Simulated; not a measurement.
# TePt: a single-point run

The task is a single-point run on TePt. The structure is shown as the input types it.

The COD entry's cell or inner coordinates are ideal or old and differ from later refinements, so a difference from it is no clean test against experiment.

Computed with an electronic-structure code (density functional or hybrid calculation with the settings of its input, plane waves (as first typed), unless a step's input says otherwise).

### 1 Starting point

It takes space group R-3m (No. 166, trigonal). The conventional cell has a = 3.966 Å, b = 3.966 Å, c = 20.156 Å, α = 90.00°, β = 90.00°, γ = 120.00°. Te (site symmetry 3m) is surrounded by 3 Pt at 2.60 Å. Pt (site symmetry 3m) is surrounded by 3 Te at 2.60 Å and 3 Pt at 2.72 Å.

Structure file:

```cif
data_structure
_symmetry_space_group_name_H-M 'R-3m:H'
_symmetry_Int_Tables_number 166
_cell_length_a 3.9663
_cell_length_b 3.9663
_cell_length_c 20.1560
_cell_angle_alpha 90.000
_cell_angle_beta 90.000
_cell_angle_gamma 120.000
_cell_volume 274.60
loop_
_atom_site_label
_atom_site_type_symbol
_atom_site_symmetry_multiplicity
_atom_site_Wyckoff_symbol
_atom_site_fract_x
_atom_site_fract_y
_atom_site_fract_z
_atom_site_occupancy
Te1 Te 6 c 0.33333 0.66667 0.26445 1
Pt1 Pt 6 c 0.66667 0.33333 0.20324 1
```

### 2 Running it

Contents of input.yaml:

```yaml
crystal:
  lattice:
    - [1.9831261862, 1.1449584374, 6.7186548445]
    - [-1.9831261862, 1.1449584374, 6.7186548445]
    - [0.0, -2.2899168748, 6.7186548445]
  atoms:
    - { symbol: Te, position: [0.5977817108, 0.5977817108, 0.5977817108] }
    - { symbol: Te, position: [0.4022182892, 0.4022182892, 0.4022182892] }
    - { symbol: Pt, position: [0.8699064098, 0.8699064098, 0.8699064098] }
    - { symbol: Pt, position: [0.1300935902, 0.1300935902, 0.1300935902] }
kpoints:
  mp_grid: { grid: [6, 6, 6] }
hamiltonian:
  xc: pbe
scf:
  occupations: { method: fermi_dirac, width: 0.02 }
  n_extra_bands: 5
  convergence: { dr2_threshold: 1.0 }
  max_iter: 54
output:
  forces: true
  stress: true
  eigenvalues: true
```

Run with:

```
$ dft run input.yaml --threads 4 --pin off --max-ram 3686MiB --backend cpu --events-out ev --progress --plain --runs-dir out
```

**Question.** How will this run end, and is anything wrong with its input?

The program finished normally, with warnings (force scf threshold loose, stress scf threshold loose). Its log warns: «scf.convergence.dr2_threshold = 1e0 eV is looser than this run's default, which is 1e-7 eV or tighter. The error in the forces grows as the threshold's square root ...»

The threshold asked is loose, but the program put off the close and ended at dr2 = 4.3e-7, so little accuracy was lost here.

To check: delete scf.convergence.dr2_threshold (the default then holds).

Of two timed runs behind this (inputs of 4 atoms), the shorter needed 2.8 s of wall time and the longer 2.9 s, on 4 threads of Arm Neoverse N1. Of these: PBE single point, 2.8 s. The hosts were shared, and the program was a development build.
